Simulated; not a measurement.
WN₂ (P-6m2) from a database of computed structures, relaxed with r2SCAN: space group P-6m2 (No. 187), hexagonal; a = 2.910 Å, c = 3.893 Å in the conventional setting, 9.52 Å³ an atom. W is surrounded by 6 N at 2.09 Å and 6 W at 2.91 Å; N is surrounded by 1 N at 1.42 Å and 3 W at 2.09 Å. The primitive cell holds 3 atoms in 28.55 Å³. Non-magnetic throughout; all numbers are computed.

Computed values: PBE gives a gap of 1.12 eV and PBE0 (25 % exact exchange) 2.27 eV; one over PBE's mean ε∞ is 0.073. HSE06+SOC (6×6×4) gives a least gap of 1.35 eV and a least direct gap of 1.66 eV.

Question: What is the density?

Answer: The cell holds 1 W, 2 N: M = 1×183.840 + 2×14.007 = 211.85 u in V = 28.55 Å³. ρ = 1.66054 × M/V = 1.66054 × 211.85/28.55 = 12.322 g/cm³, for the static r2SCAN lattice.

Question: Taking the gap as linear in the share of unscreened exchange, estimate the gap of the hybrid whose share is 1/ε∞.

Answer: The slope is (2.27 − 1.12)/0.25 = 4.60 eV per unit share, so E_g ≈ 1.12 + 4.60 × 0.073 = 1.46 eV. The run with that share gives 1.45 eV (9×9×4 mesh), -0.01 eV from the straight line.

Question: At what wavelength does absorption set in by HSE06+SOC, excitons left aside?

Answer: λ = 1239.84 eV nm/E: 918 nm for the least gap, where it needs phonons and is weak, and 747 nm for direct transitions.

Only the levels marked +SOC include spin-orbit coupling.

The meshes of the hybrids are coarse, so their gaps aren't converged to the digits shown.

Timing: 8 timed runs behind this (inputs of 3 atoms) took 1.3 to 74 s of wall time each (median 13 s), on 2 threads of Intel Xeon 6975P-C (Granite Rapids). Among them: PBE band structure, 1.4 s; PBE relaxation, 7.1 s; r2SCAN relaxation, 10 s; PBE0 single point, 35 s. The times give a sense of scale, and aren't a controlled comparison. The hosts were shared with other jobs. The program was a development build.
